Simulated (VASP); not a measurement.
The system is BaHg.

```
Hg Ba
1.0
     4.17876    0.00000    0.00000
     0.00000    4.17876    0.00000
     0.00000    0.00000    4.17876
Hg Ba
1 1
Direct
  0.50000 0.50000 0.50000
  0.00000 0.00000 0.00000
```

The cell comes from a database or a generator and needn't be the stable form of this composition.

* Program: VASP 6.6.1
* Task: single point
* Functional: PBE
* Potentials or basis: VASP PAW PBE potentials, release 64 (Hg, Ba_sv)
* Cutoff: 520 eV
* k mesh: 7 × 7 × 7
* Occupations: fermi-dirac, width 0.05 eV
* Spin: no spin polarisation

On this cell: pressure 0.7 GPa; largest force zero by symmetry; band gap on the k mesh none (metal or under the smearing width).

The same run follows on a disturbed copy (atoms moved at random, drawn with an rms of 0.05 Å):

```
Hg Ba
1.0
     4.17876    0.00000    0.00000
     0.00000    4.17876    0.00000
     0.00000    0.00000    4.17876
Hg Ba
1 1
Direct
  0.50284 0.50147 0.49730
  0.01008 0.99186 0.99533
```

Problem. What does the disturbed cell give?

Solution. The energy (extrapolated to zero smearing) moves by +1.0 meV/atom; pressure 0.8 GPa; largest force 0.077 eV/Å; band gap on the k mesh none (metal or under the smearing width).

Forces on the atoms (eV/Å):
```
Hg   0.046 -0.061 -0.013
Ba  -0.046  0.061  0.013
```

Time and hardware: of two timed runs behind this (PBE single point; inputs of 2 atoms), the shorter needed 12 s of wall time and the longer 67 s, on one MPI rank of Intel Xeon 6975P-C (Granite Rapids). Launch command: `mpirun -np 1 vasp_std > vasp.out`. The hosts were shared, so the times are rough.
